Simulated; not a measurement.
## Pa: single run

input.yaml:

```yaml
crystal:
  lattice:
    - [-1.986777, 1.986777, 1.639028]
    - [1.986777, -1.986777, 1.639028]
    - [1.986777, 1.986777, -1.639028]
  atoms:
    - { symbol: Pa, position: [0.0, 0.0, 0.0] }
  symmetry: { tolerance: 0.0003 }
kpoints:
  mp_grid: { grid: [7, 7, 7], shift: [0, 0, 0] }
magnetization:
  noncollinear: true
  spin_orbit: true
scf:
  occupations: { method: fermi_dirac }
  initial_density: { chi_scale: 0.3 }
hamiltonian:
  pseudopotentials: { kind: paw_fr }
  xc: pbe
basis:
  ecutwfc: 420
output:
  forces: true
  stress: true
  eigenvalues: true
  write_density: true
  write_potential: true
  elf: true
  volumetric_format: npy
```

Run with:

```bash
dft run input.yaml --threads 1 --pin off --max-ram 2560MiB --backend cpu --events-out ev --progress --plain --runs-dir out
```

Origin of the cell: a database entry, scaled a little.

The smearing width isn't typed, so it takes its default of 0.1 eV.

Output (shortened):

```
band count auto-derived: 32 (N_el = 13.0; filled up to band 13; 22 by the electrons, moments and atoms)
Pseudopotentials: kind: paw_fr
Pseudopotential: Pa, paw_fr, valence charge 13, recommended cutoff 420 eV (normal), Pa.paw#standard-fr
Functional definition: PBE
  exchange = pbe_x(kappa = kappa, mu = beta*pi^2/3)
  correlation = pbe_c(beta = beta)
non-collinear run that drives no moment, with spin-orbit: no starting moment large enough to seed its density (crystal.atoms[].spin), no starting occupations that ask for one, no magnetisatio […]
Crystal: 1 atoms, lattice volume = 25.879 Å³
Basis set: ecut = 420 eV, 529 PW (Γ), exchange–correlation on 48×48×48 points (8 copies of the dense FFT grid, shifted against one another)
Bands: 32, of which v1, the nominal top of the filled ones, is band 13 counted from 1 (12 counted from 0)
Symmetry: 16 space group operations + 16 with time reversal
Magnetic group: BNS 139.532 (UNI 1192), of the structure as read, at distance tolerance 8.9e-4 Å
[… 4 lines left out …]
Initial density: superposition of atomic densities (chi_scale 0.3, normalization cell)
Functional: x = pbe(κ = 0.804, μ = 0.219515), c = pbe(β = 0.066725)
SCF iter   1: F=—  HF=-13727.281479 eV  Δρ=7.55e-2  dr2=1.83e0  dr2_m=0.00e0 (ungated)  |M|=0.00e0 ∫|m|=0.00e0 μB  defer=8
SCF iter   2: F=—  HF=-13726.963945 eV  Δρ=4.76e-2  dr2=7.42e-1  dr2_m=0.00e0 (ungated)  |M|=0.00e0 ∫|m|=0.00e0 μB  defer=120
SCF iter   3: F=—  HF=-13726.752794 eV  Δρ=1.41e-2  dr2=4.70e-2  dr2_m=0.00e0 (ungated)  |M|=0.00e0 ∫|m|=0.00e0 μB  defer=120
SCF iter   4: F=—  HF=-13726.758958 eV  Δρ=5.34e-3  dr2=8.84e-3  dr2_m=0.00e0 (ungated)  |M|=0.00e0 ∫|m|=0.00e0 μB  defer=112
SCF iter   5: F=—  HF=-13726.756735 eV  Δρ=1.08e-3  dr2=3.50e-4  dr2_m=0.00e0 (ungated)  |M|=0.00e0 ∫|m|=0.00e0 μB  defer=112
SCF iter   6: F=—  HF=-13726.756658 eV  Δρ=1.49e-4  dr2=6.04e-6  dr2_m=0.00e0 (ungated)  |M|=0.00e0 ∫|m|=0.00e0 μB  defer=112
SCF iter   7: F=—  HF=-13726.756657 eV  Δρ=5.12e-5  dr2=7.64e-7  dr2_m=0.00e0 (ungated)  |M|=0.00e0 ∫|m|=0.00e0 μB  defer=112
SCF iter   8: F=-13726.756657 eV  HF=-13726.756657 eV  Δρ=5.42e-6  dr2=7.49e-9  dr2_m=0.00e0 (ungated)  |M|=0.00e0 ∫|m|=0.00e0 μB
SCF 1 converged in 8 iterations: F = -13726.756657 eV  dr2 = 7.49e-9
SCF converged after 8 iterations
Magnetization: |M| = 0.0000 μB,  M = (+0.0000, +0.0000, +0.0000) μB
Absolute magnetization: 0.0000 μB (∫|m|)
  site 0: m = (+0.0000, +0.0000, +0.0000) μB, |m| = 0.0000 μB  (R = 1.34 Å)
Free energy (F): -13726.756657 eV
Harris-Foulkes:  -13726.756657 eV  (|F-HF|=4.68e-9)
Internal energy: -13726.672351 eV  (E = F + TS)
E sigma→0 (E₀):  -13726.714504 eV
Entropy (-TS):   -0.084306 eV (-84.306 meV/atom)
Fermi energy:    19.385108 eV
--- Per-component energies (eV) ---
  E_band       = 48.193896
  E_kinetic    = 249.772837
  E_local      = -304.999434  (includes V_loc(G=0)·N_el)
  E_nonlocal   = 188.281444
  E_hartree    = 98.033709
  E_xc         = -235.377950
  E_vxc        = -178.840740  (∫ρ·V_xc dr)
  E_paw        = -12535.958239  (= ΣΔE_a)
  E_vpaw       = -102.089291  (= ΣTr[D̂ρ^β])
  E_aug_tail   = 0.000003  (compensation charges beyond the density's cutoff)
  E_ewald      = -1186.424722
  E_smearing   = -0.084306  (= −TS)
  Σ components = -13726.756657   (vs F -13726.756657, Δ=0.00e0)
--- Forces (eV/Å), atoms counted from 1 ---
  atom   1  Pa     0.000000    -0.000000    -0.000000
  max |Σ_I F_I| component: 0.0 eV/Å
--- Stress (GPa, compression-positive) ---
       -3.410826       0.000000       0.000000
        0.000000      -3.410826      -0.000000
        0.000000       0.000000      -5.317409
  P = ⅓ Tr σ = -4.0464 GPa (-40.464 kbar)
```

Caveats: no moments, though an odd count or open d shells may carry them; the k mesh is coarse if the cell is a metal.

The run took 10 s on 1 thread of Intel(R) Xeon(R) Platinum 8488C (Sapphire Rapids), on a shared host, peak memory 0.49 GiB, from the program's own first density.
